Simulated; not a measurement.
Polymorphs of MnI2

Level of theory: DFT PBE, scalar-relativistic, plane waves, PAW. Settings: cutoff 420 eV, Γ-centred meshes no coarser than 0.19 Å⁻¹ for metals and 0.3 Å⁻¹ for insulators (2π included), Gaussian smearing.

All energies are static (0 K, no zero-point motion). Only the structures computed here compete, so a lower one can exist. Weakly bound directions are ill-defined at this level, which has no dispersion term (MnI2 P-3m1, MnI2 P6_3/mmc, MnI2 I4/mmm). Spin–orbit coupling is left out. Compounds of this kind are mostly antiferromagnets with correlated d electrons. The runs began with parallel moments and used no Hubbard U, so such a phase can lie too high, and one that is known to be stable (NiO, say) can come out unstable. Magnetic atoms first started from parallel or listed moments, and other orders weren't tried. The functional can misorder magnetic and non-magnetic phases.

| # | started from | space group | atoms | V (Å³/atom) | ΔE (meV/atom) | gap on mesh (eV) | net m per atom / largest site m (μB) |
| --- | --- | --- | --- | --- | --- | --- | --- |
| 1 | database cell | P-3m1 (No. 164) | 3 | 39.0 | 0 | 1.17 | 1.67 / 4.47 |
| 2 | 2H molybdenite type | P6_3/mmc (No. 194) | 6 | 37.8 | 135 | 1.16 | 1.67 / 4.45 |
| 3 | CaC2 type, changed | I4/mmm (No. 139) | 3 | 73.5 | 394 | 1.61 | 1.67 / 4.23 |

The lowest structure: Space group P-3m1 (No. 164), trigonal, a = 4.161 Å, c = 7.809 Å. Mn is coordinated by 6 I at 2.91 Å; I has 3 Mn at 2.91 Å. Its energy against the elements is -0.417 eV/atom. Formation energies are uncorrected and refer to the lowest elemental structures computed at the same level.

```cif
data_structure
_symmetry_space_group_name_H-M 'P-3m1'
_symmetry_Int_Tables_number 164
_cell_length_a 4.1610
_cell_length_b 4.1610
_cell_length_c 7.8085
_cell_angle_alpha 90.000
_cell_angle_beta 90.000
_cell_angle_gamma 120.000
_cell_volume 117.08
loop_
_atom_site_label
_atom_site_type_symbol
_atom_site_symmetry_multiplicity
_atom_site_Wyckoff_symbol
_atom_site_fract_x
_atom_site_fract_y
_atom_site_fract_z
_atom_site_occupancy
Mn1 Mn 1 a 0.00000 0.00000 0.00000 1
I1 I 2 d 0.33333 0.66667 0.21141 1
```

The second: Space group P6_3/mmc (No. 194), hexagonal, a = 4.032 Å, c = 16.113 Å. Mn is coordinated by 6 I at 2.96 Å; around I lie 3 Mn at 2.96 Å.

Timing: 7 of the runs behind this (inputs of 3 to 29 atoms) took 13 s to 3.8 min of wall time each (median 92 s), on 1 to 10 threads of Arm Neoverse V1 or Intel Xeon Platinum 8259CL (Skylake/Cascade Lake), where recorded. Some hosts were shared, so the times are rough. The program was a development build.
